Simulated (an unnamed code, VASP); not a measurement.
**One calculation of CaF2 (Fluorite), two programs**

Contents of INCAR:

```
ALGO = Normal
EDIFF = 1E-6
EDIFFG = -0.005
ENCUT = 600
GGA = CA
IBRION = 2
ISIF = 3
ISMEAR = 0
LASPH = True
LCHARG = False
LREAL = False
LWAVE = False
NELM = 100
NSW = 70
PREC = Accurate
SIGMA = 0.02
```

Contents of KPOINTS:

```
k-points
0
Gamma
  8 8 8
```

File POSCAR:

```
CaF2
1.0
    0.0000000000      2.7552132234      2.7552132234
    2.7552132234      0.0000000000      2.7552132234
    2.7552132234      2.7552132234      0.0000000000
Ca F
1 2
Direct
    0.0000000000      0.0000000000      0.0000000000
    0.2500000000      0.2500000000      0.2500000000
    0.7500000000      0.7500000000      0.7500000000
```

Input for the unnamed code:

```yaml
crystal:
  lattice:
    - [0.0, 2.7552132234, 2.7552132234]
    - [2.7552132234, 0.0, 2.7552132234]
    - [2.7552132234, 2.7552132234, 0.0]
  atoms:
    - { symbol: Ca, position: [0.0, 0.0, 0.0] }
    - { symbol: F, position: [0.25, 0.25, 0.25] }
    - { symbol: F, position: [0.75, 0.75, 0.75] }
basis:
  ecutwfc: 420
kpoints:
  mp_grid: { grid: [8, 8, 8] }
hamiltonian:
  xc: lda
scf:
  occupations: { method: gaussian, width: 0.02 }
output:
  forces: true
  stress: true
  eigenvalues: true
relax:
  adjacent_minimum: "off"
  f_tol: 0.005
  max_steps: 50
  cell: { stress_tol: 0.05 }
```

Alike in both runs: task relaxation of cell and atoms; functional LDA; k mesh 8 × 8 × 8; occupations gaussian, width 0.02 eV; no spin polarisation.

|  | VASP | unnamed code |
| --- | --- | --- |
| version | VASP 6.6.1 | unnamed code |
| potentials or method | VASP PAW LDA potentials, release 64 (Ca_sv, F) | scalar-relativistic, plane waves, PAW |
| plane-wave cutoff (eV) | 600 | 420 |
| valence electrons in the cell | 24 | 24 |

```tsv
	VASP	unnamed code	unnamed code less VASP
gap on the k mesh at the Fermi level, each at its own relaxed structure (eV)	7.34	7.38	+0.045
relaxed volume (Å³/atom)	12.64	12.59	-0.046
relaxed cell length with the largest relative difference (Å)	3.771	3.766	-0.0046
energy change over the relaxation (meV/atom)	-36	-38	-2.3
```

A k mesh can miss the band edges. Zero-point motion and thermal expansion aren't in these numbers. As with any semilocal functional, this LDA gap is likely too small.

Time and hardware:

|  | unnamed code | VASP |
| --- | --- | --- |
| wall time | 4.4 s | not given |
| run on | 1 thread | 1 core |
| processor | Intel Xeon 6975P-C (Granite Rapids) | Intel Xeon Platinum 8488C (Sapphire Rapids) |
| launch command | `dft run input.yaml --threads 1 --pin off --max-ram 2560MiB --backend cpu --events-out ev --progress --plain --runs-dir out` | `mpirun -np 1 vasp_std > vasp.out` |

Each run was timed once on a host shared with other jobs, which can slow it. The unnamed code's time covers its whole relaxation, of 7 steps. The unnamed code was a development build. These times show the scale of the cost.
